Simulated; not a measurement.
# WN: an axial (c/a) deformation path

An exercise on one series of results from a longer session: the logs are not shown, and one member is left open.

Method: DFT PBEsol, scalar-relativistic, plane waves, PAW.

## The system as given

The structure is hexagonal, space group P-6m2 (No. 187). The conventional cell has a = 2.890 Å, b = 2.890 Å, c = 2.830 Å, α = 90.00°, β = 90.00°, γ = 120.00°. W (site symmetry -6m2) has 6 N at 2.19 Å as nearest neighbours. Around N (site symmetry -6m2) lie 6 W at 2.19 Å.

Structure file:

```cif
data_structure
_symmetry_space_group_name_H-M 'P-6m2'
_symmetry_Int_Tables_number 187
_cell_length_a 2.8900
_cell_length_b 2.8900
_cell_length_c 2.8300
_cell_angle_alpha 90.000
_cell_angle_beta 90.000
_cell_angle_gamma 120.000
_cell_volume 20.47
loop_
_atom_site_label
_atom_site_type_symbol
_atom_site_symmetry_multiplicity
_atom_site_Wyckoff_symbol
_atom_site_fract_x
_atom_site_fract_y
_atom_site_fract_z
_atom_site_occupancy
W1 W 1 d 0.33333 0.66667 0.50000 1
N1 N 1 a 0.00000 0.00000 0.00000 1
```

The cell is taken as given, not relaxed at this level.

Set-up of the first run:

input.yaml

```yaml
crystal:
  lattice:
    - [2.8899985204, 0.0, 0.0]
    - [-1.4449992602, 2.5028121356, 0.0]
    - [0.0, 0.0, 2.83]
  atoms:
    - { symbol: W, position: [0.3333333333, 0.6666666667, 0.5] }
    - { symbol: "N", position: [0.0, 0.0, 0.0] }
basis:
  ecutwfc: 420
kpoints:
  mp_grid: { grid: [21, 21, 18] }
hamiltonian:
  xc: pbesol
scf:
  occupations: { method: gaussian, width: 0.15 }
output:
  forces: true
  stress: true
  eigenvalues: true
```

On the command line:

```
> dft run input.yaml --threads 1 --pin off --max-ram 1228MiB --backend cpu --events-out ev --progress --plain --runs-dir out
```

Steps of the session up to this table: The undisturbed cell; ρ = 0.850; At ρ = 1.200; Point ρ = 0.920; ρ = 1.100; At ρ = 0.960; Point ρ = 1.050; ρ = 0.800; At ρ = 1.300.

One table of the session follows, with a row left open; its other results are not shown here.

```
    ρ  ΔE (meV/atom)  pressure (GPa)
0.800          622.5            15.8
0.850              ?               ?
0.920          106.7            -0.6
0.960           36.5            -3.6
1.000            0.0            -5.6
1.050           -5.7            -7.1
1.100           27.5            -7.6
1.200          201.2            -6.2
1.300          524.0            -1.7
```

**Question.** Estimate the row for ρ = 0.850.

Worked estimate for «ΔE (meV/atom)». A straight line through the neighbours (0.800, 622.5) and (0.920, 106.7) gives 622.5 + (106.7 − 622.5) × (0.850 − 0.800) / (0.920 − 0.800) = 407.6; a parabola fitted to 3 rows on both sides gives 351.9.

**Answer.** ΔE (meV/atom): 332.5; pressure (GPa): 7.3. In «ΔE (meV/atom)» the line misses by +75.1 and the parabola by +19.4.

To keep in mind: The final runs have no spin polarisation, so no magnetic state was tried and one may lie lower.

Cost: 9 of the runs behind this (PBEsol single point; inputs of 2 atoms) needed 7.3 to 11 s of wall time each (median 8.3 s), on one thread (processor not recorded). The program was a development build.
